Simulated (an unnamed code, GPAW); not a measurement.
# Si$_{3}$P$_{3}$Rh with GLLB-SC from a Python script

These are simulated results from GPAW 26.7.0, not measurements. The cell began as a database structure and was relaxed with r2SCAN in plane waves (unnamed code). It may be hypothetical. All runs are without spin polarisation.

It is triclinic, P1 (No. 1); conventional cell a = 4.895 Å, b = 4.915 Å, c = 5.513 Å, α = 108.9°, β = 108.3°, γ = 95.0°, 16.65 Å³ an atom. Around Si lie 1 P at 2.29 Å and 2 Si at 2.34 Å and 1 Rh at 2.45 Å; around Si lie 2 P at 2.27–2.31 Å and 1 Si at 2.34 Å and 1 Rh at 2.43 Å; around Si lie 2 P at 2.26–2.27 Å and 1 Si at 2.34 Å and 1 Rh at 2.36 Å; around P lie 1 P at 2.23 Å and 2 Si at 2.27–2.31 Å and 1 Rh at 2.38 Å; around P lie 2 P at 2.21–2.23 Å and 1 Si at 2.29 Å and 1 Rh at 2.37 Å; around P lie 1 P at 2.21 Å and 2 Si at 2.26–2.27 Å and 1 Rh at 2.43 Å; around Rh lie 3 Si at 2.36–2.45 Å and 3 P at 2.37–2.43 Å.

GLLB-SC is a model potential. Its fundamental gap is the Kohn-Sham gap plus a derivative discontinuity, which the script evaluates at the band edges among the listed k points. Its total energy isn't variational and serves nothing here.

Input script:

```python
import json
from ase import Atoms
from gpaw import GPAW, PW, FermiDirac

atoms = Atoms(['Si', 'Si', 'Si', 'P', 'P', 'P', 'Rh'],
              cell=[[4.89510745, 0.00057118, -0.000121], [-0.42518128, 4.89640737, 0.00075861], [-1.72694845, -1.9412949, 4.86267879]],
              scaled_positions=[[0.585258925, 0.60141438, 0.363778937], [0.404124923, 0.410088904, 0.633452121], [0.712171454, 0.159184897, 0.158798514], [0.839684856, 0.292412447, 0.844670431], [0.150676625, 0.708919741, 0.147889445], [0.292681714, 0.839662609, 0.851944126], [0.000999493, 0.002718023, 0.499467425]],
              pbc=True)
calc = GPAW(mode=PW(400), xc='GLLBSC', kpts={'size': (4, 4, 4), 'gamma': True},
            occupations=FermiDirac(0.02), maxiter=100, legacy_gpaw=True, txt='gpaw.txt')
atoms.calc = calc
res = {'energy': atoms.get_potential_energy(force_consistent=True)}
res['electrons'] = calc.get_number_of_electrons()
res['k'] = calc.get_ibz_k_points().tolist()
res['levels'] = [calc.get_eigenvalues(kpt=i).tolist() for i in range(len(res['k']))]
points = [[0.0, 0.0, 0.0], [0.0, -0.5, 0.0], [-0.5, 0.0, 0.0], [0.0, 0.0, -0.5], [0.5, 0.5, -0.5], [0.5, 0.0, -0.5], [0.0, 0.5, -0.5], [0.5, -0.5, 0.0], [0.09375, 0.458333, 0.4375], [0.130208, 0.052083, 0.388021]]
bands = calc.fixed_density(kpts=points, symmetry='off', nbands=round(res['electrons']) // 2 + 6, convergence={'bands': -2}, txt='bands.txt')
res['points'] = [bands.get_eigenvalues(kpt=i).tolist() for i in range(len(points))]
homo, lumo = bands.get_homo_lumo()
potential = calc.hamiltonian.xc.response.calculate_discontinuity_potential(homo, lumo)
res['discontinuity'] = bands.hamiltonian.xc.response.calculate_discontinuity(potential)
json.dump(res, open('results.json', 'w'))
print('free energy (eV):', round(res['energy'], 5))
```

Command: `python run.py`.

The log gpaw.txt, trimmed of paths, versions and times, then the last line on the terminal. An iter line gives the energy in eV and the logarithms of the changes of orbitals (plane waves alone) and density (c: converged):

```
___ ___ ___ _ _ _
 |   |   |_  | | | |

 | | | | | . | | | |

 |__ |  _|___|_____|  26.7.0
 |___|_|

Input parameters:
  kpts: {gamma: True,
         size: (4, 4, 4)}
  maxiter: 100
  mode: {ecut: 400.0,
         name: pw}
  occupations: {fixmagmom: False,
                name: fermi-dirac,
                width: 0.02}
  xc: GLLBSC

System changes: positions, numbers, cell, pbc, initial_charges, initial_magmoms

Initialize ...

species:
  Si:
    name:    Silicon
    Z:       14.0
    valence: 4
    core:    10
    charge:  0.0  # [|e|]
    compensation charges:
      type: gauss
      rc: 0.33  # [Å]
      lmax: 2
    cutoffs:
      filter: 1.86  # [Å]
      core: 2.06  # [Å]
    projectors
    | kind |    occ | energy [eV] | rcut [Å] |

    |------|--------|-------------|----------|

    |   3s |  2.000 |     -12.033 |    1.058 |

    |   3p |  2.000 |      -5.571 |    1.058 |

    |    s |        |      15.179 |    1.058 |

    |    p |        |      21.640 |    1.058 |

    |    d |        |       0.000 |    1.058 |

    Using partial waves for Si as LCAO basis

  P:
    name:    Phosphorus
    Z:       15.0
    valence: 5
    core:    10
    charge:  0.0  # [|e|]
    compensation charges:
      type: gauss
      rc: 0.30  # [Å]
      lmax: 2
    cutoffs:
      filter: 1.69  # [Å]
      core: 1.81  # [Å]
    projectors
    | kind |    occ | energy [eV] | rcut [Å] |

    |------|--------|-------------|----------|

    |   3s |  2.000 |     -16.108 |    0.953 |

    |   3p |  3.000 |      -7.835 |    0.953 |

    |    s |        |      11.103 |    0.953 |

    |    p |        |      19.376 |    0.953 |

    |    d |        |       0.000 |    0.953 |

    Using partial waves for P as LCAO basis

  Rh:
    name:    Rhodium
    Z:       45.0
    valence: 15
    core:    30
    charge:  0.0  # [|e|]
    compensation charges:
      type: gauss
      rc: 0.38  # [Å]
      lmax: 2
    cutoffs:
      filter: 2.48  # [Å]
      core: 2.35  # [Å]
    projectors
    | kind |    occ | energy [eV] | rcut [Å] |

    |------|--------|-------------|----------|

    |   5s |  1.000 |      -6.307 |    1.270 |

    |   4p |  6.000 |     -52.554 |    1.381 |

    |   5p |  0.000 |      -2.240 |    1.381 |

    |   4d |  8.000 |      -8.276 |    1.244 |

    |    s |        |      20.904 |    1.270 |

    |    d |        |      18.935 |    1.244 |

    Using partial waves for Rh as LCAO basis

Reference energy: -181542.099115  # eV

Spin-paired calculation

Convergence criteria:
 Maximum [total energy] change in last 3 cyles: 0.0005 eV / valence electron
 Maximum integral of absolute [dens]ity change: 0.0001 electrons / valence electron
 Maximum integral of absolute [eigenst]ate change: 4e-08 eV^2 / valence electron
 Maximum number of scf [iter]ations: 100
 (Square brackets indicate name in SCF output, whereas a 'c' in
 the SCF output indicates the quantity has converged.)

Symmetries present (total): 1

  ( 1  0  0)
  ( 0  1  0)
  ( 0  0  1)

64 k-points: 4 x 4 x 4 Monkhorst-Pack grid + [1/8,1/8,1/8]
36 k-points in the irreducible part of the Brillouin zone
       k-points in crystal coordinates                weights
   0:     0.00000000    0.00000000    0.00000000          1/64
   1:     0.00000000    0.00000000    0.25000000          2/64
   2:     0.00000000    0.00000000    0.50000000          1/64
   3:     0.00000000    0.25000000   -0.25000000          2/64
   4:     0.00000000    0.25000000    0.00000000          2/64
   5:     0.00000000    0.25000000    0.25000000          2/64
   6:     0.00000000    0.25000000    0.50000000          2/64
   7:     0.00000000    0.50000000    0.00000000          1/64
   8:     0.00000000    0.50000000    0.25000000          2/64
   9:     0.00000000    0.50000000    0.50000000          1/64
          ...
  35:     0.50000000    0.50000000    0.50000000          1/64

Wave functions: Plane wave expansion
  Cutoff energy: 400.000 eV
  Number of coefficients (min, max): 2095, 2130
  Pulay-stress correction: 0.000000 eV/Ang^3 (de/decut=0.000000)
  Using FFTW library
  ScaLapack parameters: grid=1x1, blocksize=None
  Wavefunction extrapolation:
    Improved wavefunction reuse through dual PAW basis

Occupation numbers: Fermi-Dirac:
  width: 0.0200  # eV

Eigensolver
   Davidson(niter=2)

Densities:
  Coarse grid: 24*24*27 grid
  Fine grid: 48*48*54 grid
  Total Charge: 0.000000

Density mixing:
  Method: separate
  Backend: msr1
  Linear mixing parameter: 0.05
  old densities: 10
  Width of damping distribution: 1.1
  Damping of long wavelength oscillations: 20

Hamiltonian:
  XC and Coulomb potentials evaluated on a 48*48*54 grid
  Using the GLLBSC Exchange-Correlation functional
  External potential:
    NoExternalPotential

XC parameters: GLLBSC functional being used consists of
  -----------------------------------------------------------------------
  | Weight | Module     | Description                                   |

  -----------------------------------------------------------------------
  |  1.000 | SCREENING  | GGA_X_PBE_SOL with 2 nearest neighbor stencil |

  |  1.000 | RESPONSE   | eps=0.0500 eV                                 |

  |  1.000 | XC         | GGA_C_PBE_SOL with 2 nearest neighbor stencil |

  -----------------------------------------------------------------------

Total number of cores used: 1

Number of atoms: 7
Number of atomic orbitals: 36
Number of bands in calculation: 30
Number of valence electrons: 42
Bands to converge: occupied

... initialized

Initializing position-dependent things.

Density initialized from atomic densities
Creating initial wave functions:
  30 bands from LCAO basis set
Positions:
   0 Si     1.980968    2.238902    1.769326    ( 0.0000,  0.0000,  0.0000)
   1 Si     0.709934    0.778476    3.080536    ( 0.0000,  0.0000,  0.0000)
   2 Si     3.144237    0.471566    0.772221    ( 0.0000,  0.0000,  0.0000)
   3 P      2.527317   -0.207504    4.107481    ( 0.0000,  0.0000,  0.0000)
   4 P      0.180761    3.184149    0.719658    ( 0.0000,  0.0000,  0.0000)
   5 P     -0.395564    2.457623    4.143332    ( 0.0000,  0.0000,  0.0000)
   6 Rh    -0.858818   -0.956304    2.428752    ( 0.0000,  0.0000,  0.0000)

Unit cell:
           periodic     x           y           z      points  spacing
  1. axis:    yes    4.895107    0.000571   -0.000121    24     0.1894
  2. axis:    yes   -0.425181    4.896407    0.000759    24     0.1895
  3. axis:    yes   -1.726948   -1.941295    4.862679    27     0.1801

  Lengths:   4.895107   4.914833   5.513313
  Angles:  108.878145 108.257934  94.956165

Effective grid spacing dv^(1/3) = 0.1957

iter:   1   -45.961743
iter:   2   -47.602660   -1.00  -1.02
iter:   3   -46.282626   -1.09  -0.96
iter:   4   -45.647665   -1.50  -1.49
iter:   5   -45.445201   -2.27  -1.62
iter:   6   -45.393735   -3.01  -2.09
iter:   7   -45.407084   -3.72  -2.45
iter:   8   -45.393068c  -3.71  -2.68
iter:   9   -45.395329c  -4.70  -2.69
iter:  10   -45.392907c  -5.41  -2.82
iter:  11   -45.391476c  -5.53  -2.91
iter:  12   -45.384482c  -4.37  -2.97
iter:  13   -45.386156c  -5.86  -3.69
iter:  14   -45.385972c  -6.71  -4.10c
iter:  15   -45.386055c  -7.06  -4.37c
iter:  16   -45.385942c  -7.91c -4.73c

Converged after 16 iterations.

Energy contributions relative to reference atoms: (reference = -181542.099115)

Kinetic:        +91.482954
Potential:      -83.721787
External:        +0.000000
XC:             -53.079192
Entropy (-ST):   -0.000000
Local:           -0.067917
SIC:             +0.000000
--------------------------
Free energy:    -45.385942
Extrapolated:   -45.385942

GLLBSC response reference energy: 7.21541 eV (from HOMO)

Showing only first 2 kpts
 Kpt  Band  Eigenvalues  Occupancy
  0    19      5.50464    2.00000
  0    20      6.05278    2.00000
  0    21      8.71566    0.00000
  0    22      9.03890    0.00000

  1    19      5.57220    2.00000
  1    20      6.36233    2.00000
  1    21      8.61072    0.00000
  1    22      8.71390    0.00000

Fermi level: 7.60782

Gap: 0.805 eV
Transition (v -> c):
  (s=0, k=9, n=20, [0.00, 0.50, 0.50]) -> (s=0, k=7, n=21, [0.00, 0.50, 0.00])
Direct/indirect transitions are different
Direct gap: 1.000 eV
Transition at: (s=0, k=28, n=20, [0.50, 0.00, 0.50])

free energy (eV): -45.38594
```

The gap in the log is over the mesh alone; results.json adds the listed points. GLLB-SC gives a gap of 1.09 eV (0.799 eV Kohn-Sham over the listed points plus 0.291 eV discontinuity). On the same cell, plane-wave PBE (unnamed code, 6×6×6 k points and the special points) gives a gap of 0.71 eV and r2SCAN a gap of 0.91 eV; on shared hosts these took about 53 and 120 core-seconds on the 7-atom cell. Semilocal gaps usually lie below measured ones.

Spin-orbit coupling is left out.
